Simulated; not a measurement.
# FeSi2 (Linzhiite) (P4/mmm): a series of runs, part 2 of 2

The steps go on from the part before.

## Step 3: Band structure, PBEsol, collinear spin, ferromagnetic start

Contents of input.yaml:

```yaml
crystal:
  lattice:
    - [2.684, 0.0, 0.0]
    - [0.0, 2.684, 0.0]
    - [0.0, 0.0, 5.128]
  atoms:
    - { symbol: Fe, position: [0.0, 0.0, 0.0], spin: 3.0 }
    - { symbol: Si, position: [0.5, 0.5, 0.73] }
    - { symbol: Si, position: [0.5, 0.5, 0.27] }
kpoints:
  mp_grid: { grid: [10, 10, 5] }
  band_path:
    path:
      - [0.0, 0.0, 0.0]
      - [0.0, 0.5, 0.0]
      - [0.5, 0.5, 0.0]
      - [0.0, 0.0, 0.0]
      - [0.0, 0.0, 0.5]
      - [0.0, 0.5, 0.5]
      - [0.5, 0.5, 0.5]
      - [0.0, 0.0, 0.5]
    npoints: 6
scf:
  occupations: { method: fermi_dirac, width: 0.05 }
hamiltonian:
  xc: pbesol
  pseudopotentials:
    kind: all_electron
    lapw: { basis_error: 0.002 }
    relativity: none
magnetization:
  spin_polarized: true
output:
  forces: true
  stress: true
  eigenvalues: true
```

Potentials or basis: all-electron LAPW, non-relativistic.

Launch:

```bash
$ dft run input.yaml --threads 4 --pin off --max-ram 12288MiB --backend cpu --events-out ev --progress --plain --runs-dir out
```

What it wrote:

```text
Warning: RAYON_NUM_THREADS=4 ignored (pool sized by the plan → 4); use --threads N
LAPW: plane waves up to 8.329 Å⁻¹, error target 2.0e-3 eV per atom; Si in spheres of 1.068 Å, 12 of its electrons in bands, Dirac shells []; Fe in spheres of 1.281 Å, 16 of its electrons in bands, Dirac shells [] (how accurate: hamiltonian.pseudopotentials.lapw.basis_error, Limitations)
Engine: dft, x86_64-unknown-linux-gnu
Pseudopotentials: kind: all_electron
Pseudopotential: Fe, LAPW, valence charge 16, lapw/all_electron/none/Fe, Schrödinger's equation, point nucleus
Pseudopotential: Si, LAPW, valence charge 12, lapw/all_electron/none/Si, Schrödinger's equation, point nucleus
Functional definition: PBEsol
  exchange = pbesol_x
  correlation = pbesol_c
Crystal: 3 atoms, lattice volume = 36.941 Å³
Basis set: ecut = 264.2837480455235 eV, 369 PW (Γ), exchange–correlation at level 2
Bands: 26, of which v1, the nominal top of the filled ones, is band 20 counted from 1 (19 counted from 0)
Symmetry: 16 space group operations
Space group: P4/mmm (ITA 123), of the structure as read, at distance tolerance 3.3e-5 Å
Magnetic group: BNS 123.339 (UNI 999), of the structure as read, at distance tolerance 3.3e-5 Å
k-points: 63 of 500
Non-local potential: Fe, projectors of the file, none
Non-local potential: Si, projectors of the file, none
Initial density: superposition of atomic densities (chi_scale 0.1, normalization cell)
Starting moments: Σ|m| = 3 μB on 1 of 3 sites
Initial wavefunctions: plane waves of lowest kinetic energy (no species holds an atomic orbital)
[... 29 lines left out ...]
NSCF: frozen V_eff on 43 k-points
SCF converged after 20 iterations
Magnetization: -0.0000 μB (20.0000 up, 20.0000 down)
Absolute magnetization: 0.0000 μB (∫|ρ↑−ρ↓|)
Spin contamination: 0.0000 ħ² per cell (⟨S²⟩ above its minimum at these occupations)
Per-site moments (μB) at R_I (Å): [(-2.793272068934982e-5, 1.2808547381766369), (7.094940173146824e-7, 1.0683864646637489), (7.094940173146824e-7, 1.0683864646637489)]
Free energy (F): -50077.320550 eV
Harris-Foulkes:  -50077.320550 eV  (|F-HF|=2.91e-11)
Internal energy: -50077.310516 eV  (E = F + TS)
E sigma→0 (E₀):  -50077.315533 eV
Entropy (-TS):   -0.010034 eV (-3.345 meV/atom)
Fermi energy:    15.615796 eV
--- Per-component energies (eV) ---
  E_band       = -1553.250928
  E_kinetic    = 50016.188864
  E_xc         = -2586.586801
  E_electrostatic = -97506.912579  (all electrons and nuclei)
  E_smearing   = -0.010034  (= −TS)
  E_closure    = 0.000000  (closes the sum)
  E_atoms      = -50054.364180  (free atoms, spherical and without spin; not in F)
  Σ components = -50077.320550   (vs F -50077.320550, Δ=0.00e0)
  Basis errors (estimates in eV, not in F): energy 7.5e-4 per atom: plane waves 6.7e-4 (3.7e-4 summed), levels above the bands 2.0e-34, relativity 0.0e0, radial functions 8.0e-5, core shells 1.5e-9; eigenvalues (radial functions only) 2.5e-6; not estimated: angular momenta, meshes, grids; target (lapw.basis_error) 2.0e-3; muffin-tin radii Si 1.068 Å, Fe 1.281 Å
--- Forces (eV/Å), atoms counted from 1 ---
  atom   1  Fe    -0.00000000     0.00000000     0.00000000
  atom   2  Si     0.00000000     0.00000000    -0.32832018
  atom   3  Si     0.00000000     0.00000000     0.32832018
  max |Σ_I F_I| component: 2.47e-31 eV/Å
--- Stress (GPa, compression-positive) ---
        0.065508       0.000000       0.000000
        0.000000       0.065508       0.000000
        0.000000       0.000000      -1.605057
  P = ⅓ Tr σ = -0.4913 GPa (-4.913 kbar)
--- Band table (eV; the first three rows and the last of 126) ---
  k-point 0 ↑: bands = ["-117.9494", "-117.9474", "-74.9303", "-74.9303", "-74.9289", "-74.9289", "-74.9002", "-74.8835", "-68.8392", "-36.7541", "-36.7541", "-36.6458", "1.7707", "6.4990", "7.7105", "12.0094", "13.9647", "14.0850", "14.0850", "14.9672", "20.2117", "20.2117", "22.0793", "22.7983", "23.6315", "23.7306"]
  k-point 1 ↑: bands = ["-117.9494", "-117.9474", "-74.9302", "-74.9302", "-74.9290", "-74.9290", "-74.8995", "-74.8841", "-68.8392", "-36.7541", "-36.7541", "-36.6458", "1.9921", "5.1934", "9.2326", "12.0156", "13.8675", "14.0698", "14.0698", "14.9673", "20.2197", "20.4611", "20.4611", "22.4201", "24.0578", "24.0578"]
  k-point 2 ↑: bands = ["-117.9493", "-117.9475", "-74.9301", "-74.9301", "-74.9291", "-74.9291", "-74.8983", "-74.8853", "-68.8392", "-36.7541", "-36.7541", "-36.6458", "2.6406", "3.7653", "11.0544", "12.0258", "13.4744", "14.0457", "14.0457", "14.9676", "18.3957", "21.1054", "21.1054", "22.0477", "22.6975", "22.6975"]
  k-point 62 ↓: bands = ["-117.9482", "-117.9464", "-74.9353", "-74.9353", "-74.9343", "-74.9343", "-74.8974", "-74.8844", "-68.8103", "-36.8809", "-36.8809", "-36.6143", "8.1257", "10.3613", "10.3613", "11.3340", "12.2544", "12.2544", "13.7869", "15.7737", "16.1942", "16.1942", "16.9552", "18.2402", "19.6350", "19.8887"]
```

Run time: 38 s. Hardware: 4 threads of Intel Xeon at 2.50GHz (Skylake/Cascade Lake), shared host; peak memory 0.58 GiB.

Results:

```yaml
Free_energy: -50077.3205 eV
Pressure: -0.5 GPa
Largest_force: 0.328 eV/Å
Band_gap_along_the_path: none (metal or under the smearing width)
Net_moment: 0.00 μB per cell
Absolute_moment: 0.00 μB per cell
```

Forces in eV/Å, atoms in the order of the input:
```
Fe   0.000  0.000  0.000
Si   0.000  0.000 -0.328
Si   0.000  0.000  0.328
```

Levels at the corners of the path, in eV from the Fermi level:
Spin up:
```
point  band 16  band 17  band 18  band 19  band 20  band 21  band 22  band 23  band 24  band 25
    Γ    -3.61    -1.65    -1.53    -1.53    -0.65     4.60     4.60     6.46     7.18     8.02
    X    -4.41    -3.79    -3.18    -2.10    -1.12     0.10     1.47     2.41     7.91     8.63
    M    -4.40    -4.40    -3.15    -2.22     0.16     0.53     2.66     3.05     3.05     3.47
    Γ    -3.61    -1.65    -1.53    -1.53    -0.65     4.60     4.60     6.46     7.18     8.02
    Z    -3.59    -2.31    -1.57    -1.57    -0.65     2.50     5.71     5.71     6.38     6.77
    R    -6.20    -3.14    -2.46    -2.09    -1.13     0.60     2.33     4.90     4.95     7.95
    A    -4.38    -3.27    -3.27    -1.78     0.16     0.43     0.43     1.22     2.88     4.04
    Z    -3.59    -2.31    -1.57    -1.57    -0.65     2.50     5.71     5.71     6.38     6.77
```
Spin down:
| point | band 17 | band 18 | band 19 | band 20 | band 21 | band 22 | band 23 | band 24 |
| --- | --- | --- | --- | --- | --- | --- | --- | --- |
| Γ | -1.65 | -1.53 | -1.53 | -0.65 | 4.60 | 4.60 | 6.46 | 7.18 |
| X | -3.79 | -3.18 | -2.10 | -1.12 | 0.10 | 1.47 | 2.41 | 7.91 |
| M | -4.40 | -3.15 | -2.22 | 0.16 | 0.53 | 2.66 | 3.05 | 3.05 |
| Γ | -1.65 | -1.53 | -1.53 | -0.65 | 4.60 | 4.60 | 6.46 | 7.18 |
| Z | -2.31 | -1.57 | -1.57 | -0.65 | 2.50 | 5.71 | 5.71 | 6.38 |
| R | -3.14 | -2.46 | -2.09 | -1.13 | 0.60 | 2.33 | 4.90 | 4.95 |
| A | -3.27 | -3.27 | -1.78 | 0.16 | 0.43 | 0.43 | 1.22 | 2.88 |
| Z | -2.31 | -1.57 | -1.57 | -0.65 | 2.50 | 5.71 | 5.71 | 6.38 |

Caveat: the starting moments collapsed, and a magnetic state may lie lower; the starting moments weren't kept.

## Step 4: Band structure, PBEsol, collinear spin, ferromagnetic start

input.yaml, as its differences from that of step 3:

```diff
@@ -26,6 +26,3 @@
   xc: pbesol
-  pseudopotentials:
-    kind: all_electron
-    lapw: { basis_error: 0.002 }
-    relativity: none
+  pseudopotentials: { kind: all_electron, datasets: crystal }
 magnetization:
```

Potentials or basis: all-electron PAW datasets made for the crystal.

Launch:

```bash
$ dft run input.yaml --threads 4 --pin off --max-ram 12288MiB --backend cpu --events-out ev --progress --plain --runs-dir out
```

Run time: 23 s. Hardware: 4 threads of Intel Xeon at 2.50GHz (Skylake/Cascade Lake), shared host; peak memory 0.66 GiB.

Results (log left out):

```
Free energy             : -50359.9280 eV
Pressure                : -1.6 GPa
Largest force           : 0.253 eV/Å
Band gap along the path : none (metal or under the smearing width)
Net moment              : 0.00 μB per cell
Absolute moment         : 0.00 μB per cell
```

Forces in eV/Å, atoms in the order of the input:
```
Fe   0.000  0.000  0.000
Si   0.000  0.000 -0.253
Si   0.000  0.000  0.253
```

Stress tensor (GPa, compression positive):
```
-0.97  0.00  0.00
 0.00 -0.97  0.00
 0.00  0.00 -2.80
```

Levels at the corners of the path, in eV from the Fermi level:
Spin up:
```
point  band 8  band 9  band 10  band 11  band 12  band 13  band 14  band 15  band 16  band 17
    Γ   -3.63   -1.67    -1.53    -1.53    -0.65     4.54     4.54     6.42     7.17     8.01
    X   -4.47   -3.85    -3.21    -2.11    -1.11     0.11     1.44     2.29     7.89     8.61
    M   -4.46   -4.46    -3.20    -2.27     0.17     0.40     2.59     2.98     2.98     3.47
    Γ   -3.63   -1.67    -1.53    -1.53    -0.65     4.54     4.54     6.42     7.17     8.01
    Z   -3.61   -2.37    -1.58    -1.58    -0.65     2.46     5.63     5.63     6.36     6.75
    R   -6.24   -3.17    -2.47    -2.10    -1.13     0.59     2.27     4.89     4.89     7.81
    A   -4.48   -3.35    -3.35    -1.82     0.17     0.42     0.42     1.16     2.83     3.88
    Z   -3.61   -2.37    -1.58    -1.58    -0.65     2.46     5.63     5.63     6.36     6.75
```
Spin down:
| point | band 8 | band 9 | band 10 | band 11 | band 12 | band 13 | band 14 | band 15 | band 16 | band 17 |
| --- | --- | --- | --- | --- | --- | --- | --- | --- | --- | --- |
| Γ | -3.63 | -1.67 | -1.53 | -1.53 | -0.65 | 4.54 | 4.54 | 6.42 | 7.17 | 8.01 |
| X | -4.47 | -3.85 | -3.21 | -2.11 | -1.11 | 0.11 | 1.44 | 2.29 | 7.89 | 8.61 |
| M | -4.46 | -4.46 | -3.20 | -2.27 | 0.17 | 0.40 | 2.59 | 2.98 | 2.98 | 3.47 |
| Γ | -3.63 | -1.67 | -1.53 | -1.53 | -0.65 | 4.54 | 4.54 | 6.42 | 7.17 | 8.01 |
| Z | -3.61 | -2.37 | -1.58 | -1.58 | -0.65 | 2.46 | 5.63 | 5.63 | 6.36 | 6.75 |
| R | -6.24 | -3.17 | -2.47 | -2.10 | -1.13 | 0.59 | 2.27 | 4.89 | 4.89 | 7.81 |
| A | -4.48 | -3.35 | -3.35 | -1.82 | 0.17 | 0.42 | 0.42 | 1.16 | 2.83 | 3.88 |
| Z | -3.61 | -2.37 | -1.58 | -1.58 | -0.65 | 2.46 | 5.63 | 5.63 | 6.36 | 6.75 |

Caveat: the starting moments collapsed, and a magnetic state may lie lower; the starting moments weren't kept.

## Step 5: Band structure, PBEsol, collinear spin, ferromagnetic start

input.yaml, as its differences from that of step 4:

```diff
@@ -26,3 +26,6 @@
   xc: pbesol
-  pseudopotentials: { kind: all_electron, datasets: crystal }
+  pseudopotentials:
+    kind: all_electron
+    lapw: { basis_error: 0.002 }
+    dirac_shells: { Fe: ["2p"], Si: ["2p"] }
 magnetization:
```

Potentials or basis: all-electron LAPW, inner shells corrected to Dirac's equation.

Launch:

```bash
$ dft run input.yaml --threads 4 --pin off --max-ram 12288MiB --backend cpu --events-out ev --progress --plain --runs-dir out
```

Run time: 37 s. Hardware: 4 threads of Intel Xeon at 2.50GHz (Skylake/Cascade Lake), shared host; peak memory 0.59 GiB.

It converged, with:

| Item | Value |
| --- | --- |
| Free energy | -50360.5656 eV |
| Pressure | -1.6 GPa |
| Largest force | 0.252 eV/Å |
| Band gap along the path | none (metal or under the smearing width) |
| Net moment | 0.00 μB per cell |
| Absolute moment | 0.00 μB per cell |

Forces on the atoms (eV/Å):
```
Fe   0.000  0.000  0.000
Si   0.000  0.000 -0.252
Si   0.000  0.000  0.252
```

Stress tensor (GPa, compression positive):
```
-0.96  0.00  0.00
 0.00 -0.96  0.00
 0.00  0.00 -2.79
```

Levels at the corners of the path, in eV from the Fermi level:
Spin up:
```
point  band 18  band 19  band 20  band 21  band 22  band 23
    Γ    -1.53    -1.53    -0.65     4.54     4.54     6.42
    X    -3.21    -2.11    -1.11     0.11     1.44     2.29
    M    -3.20    -2.27     0.17     0.40     2.59     2.98
    Γ    -1.53    -1.53    -0.65     4.54     4.54     6.42
    Z    -1.58    -1.58    -0.65     2.46     5.63     5.63
    R    -2.47    -2.10    -1.13     0.59     2.27     4.89
    A    -3.35    -1.82     0.17     0.42     0.42     1.16
    Z    -1.58    -1.58    -0.65     2.46     5.63     5.63
```
Spin down:
```csv
point,band 16,band 17,band 18,band 19,band 20,band 21,band 22,band 23,band 24,band 25
Γ,-3.63,-1.67,-1.53,-1.53,-0.65,4.54,4.54,6.42,7.17,8.01
X,-4.46,-3.85,-3.21,-2.11,-1.11,0.11,1.44,2.29,7.89,8.61
M,-4.46,-4.46,-3.20,-2.27,0.17,0.40,2.59,2.98,2.98,3.47
Γ,-3.63,-1.67,-1.53,-1.53,-0.65,4.54,4.54,6.42,7.17,8.01
Z,-3.61,-2.37,-1.58,-1.58,-0.65,2.46,5.63,5.63,6.36,6.75
R,-6.24,-3.17,-2.47,-2.10,-1.13,0.59,2.27,4.89,4.89,7.81
A,-4.48,-3.35,-3.35,-1.82,0.17,0.42,0.42,1.16,2.83,3.88
Z,-3.61,-2.37,-1.58,-1.58,-0.65,2.46,5.63,5.63,6.36,6.75
```

Caveat: the starting moments collapsed, and a magnetic state may lie lower; the starting moments weren't kept.
